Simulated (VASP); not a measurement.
The system is ZrCuSi2.

```
CELL_PARAMETERS angstrom
3.70189 0.00000 0.00000
0.00000 3.70189 0.00000
0.00000 0.00000 9.14466
ATOMIC_POSITIONS crystal
Zr 0.00000 0.50000 0.73408
Zr 0.50000 0.00000 0.26592
Cu 0.50000 0.50000 0.00000
Cu 0.00000 0.00000 0.00000
Si 0.00000 0.00000 0.50000
Si 0.50000 0.50000 0.50000
Si 0.50000 0.00000 0.82964
Si 0.00000 0.50000 0.17036
```

The cell comes from a database or a generator and needn't be the stable form of this composition.

* Program: VASP 6.6.1
* Task: single point
* Functional: PBE
* Potentials or basis: VASP PAW PBE potentials, release 64 (Zr_sv, Cu, Si)
* Cutoff: 520 eV
* k mesh: 7 × 7 × 3
* Occupations: fermi-dirac, width 0.05 eV
* Spin: no spin polarisation

On this cell: pressure -0.2 GPa; largest force 0.039 eV/Å; band gap on the k mesh none (metal or under the smearing width).

The same run follows on a disturbed copy (atoms moved at random, drawn with an rms of 0.05 Å):

```
Zr Cu Si
1.0
     3.70189    0.00000    0.00000
     0.00000    3.70189    0.00000
     0.00000    0.00000    9.14466
Zr Cu Si
2 2 4
Direct
  0.99097 0.49284 0.72969
  0.50211 0.99706 0.26806
  0.50444 0.50499 0.00338
  0.99533 0.99963 0.99837
  0.99613 0.99279 0.49793
  0.52351 0.48687 0.50241
  0.50272 0.00920 0.82971
  0.99743 0.49398 0.17155
```

Task: What does the disturbed cell give?

Result: The energy (extrapolated to zero smearing) moves by +9.9 meV/atom; pressure 0.2 GPa; largest force 0.925 eV/Å; band gap on the k mesh none (metal or under the smearing width).

Forces on the atoms (eV/Å):
```
Zr   0.596  0.360  0.609
Zr  -0.132 -0.131 -0.299
Cu  -0.206 -0.047 -0.209
Cu   0.212 -0.017  0.092
Si   0.212 -0.022  0.100
Si  -0.531  0.129 -0.314
Si  -0.343 -0.428 -0.043
Si   0.193  0.157  0.064
```

Stress tensor (GPa, compression positive):
```
 0.59  0.03  0.76
 0.03 -0.20  0.07
 0.76  0.07  0.29
```

Cost: of two timed runs behind this (PBE single point; inputs of 8 atoms), the shorter took 2.2 min of wall time and the longer 7.7 min, on one MPI rank of Intel Xeon Platinum 8488C (Sapphire Rapids). Launch command: `mpirun -np 1 vasp_std > vasp.out`. The hosts were shared, so the times are rough.
